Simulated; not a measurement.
Wanted: the native input for a run.

```
Task                : elastic constants
Functional          : PBEsol
Potentials or basis : built-in PAW
Cutoff              : 420 eV (not typed: the program's choice for these potentials)
k mesh              : 10 × 10 × 10
Occupations         : fermi-dirac, width 0.05 eV
Spin                : no spin polarisation
Atoms under strain  : relaxed
```

The system is Mo2N.

```
Mo N
1.0
     1.44078    0.83184    5.00210
    -1.44078    0.83184    5.00210
     0.00000   -1.66367    5.00210
Mo N
2 1
Direct
  0.75711 0.75711 0.75711
  0.24289 0.24289 0.24289
  0.00000 0.00000 0.00000
```

The cell comes from a database or a generator and needn't be the stable form of this composition.

The input as run:

input.yaml

```yaml
crystal:
  lattice:
    - [1.4407811828, 0.8318354037, 5.0020960731]
    - [-1.4407811828, 0.8318354037, 5.0020960731]
    - [0.0, -1.6636708075, 5.0020960731]
  atoms:
    - { symbol: Mo, position: [0.75710852, 0.75710852, 0.75710852] }
    - { symbol: Mo, position: [0.24289148, 0.24289148, 0.24289148] }
    - { symbol: "N", position: [0.0, 0.0, 0.0] }
hamiltonian:
  xc: pbesol
  pseudopotentials: { kind: paw }
kpoints:
  mp_grid: { grid: [10, 10, 10] }
scf:
  occupations: { method: fermi_dirac, width: 0.05 }
output:
  forces: true
  stress: true
elastic:
  mode: relaxed_ion
  stencil: two_point
```

Potentials or basis: built-in PAW.

Command:

```bash
$ dft run input.yaml --threads 2 --pin off --max-ram 5632MiB --backend cpu --events-out ev --progress --plain --runs-dir out
```

Results of the run:

```json
{
 "Pressure": "-6.6 GPa",
 "Band gap on the k mesh": "none (metal or under the smearing width)",
 "Voigt bulk modulus": "301 GPa"
}
```

Caveat: the cell is more than 3 GPa from zero pressure, which shifts response properties; elastic constants of metals need much finer meshes, so these are rough; the PAW data sets come from PBE, with cores solved anew for the run's functional, which leaves a small shift of forces and pressure.

It took 2.9 min on 2 threads of Arm Neoverse V1, with other jobs on the host, peak memory 0.52 GiB.
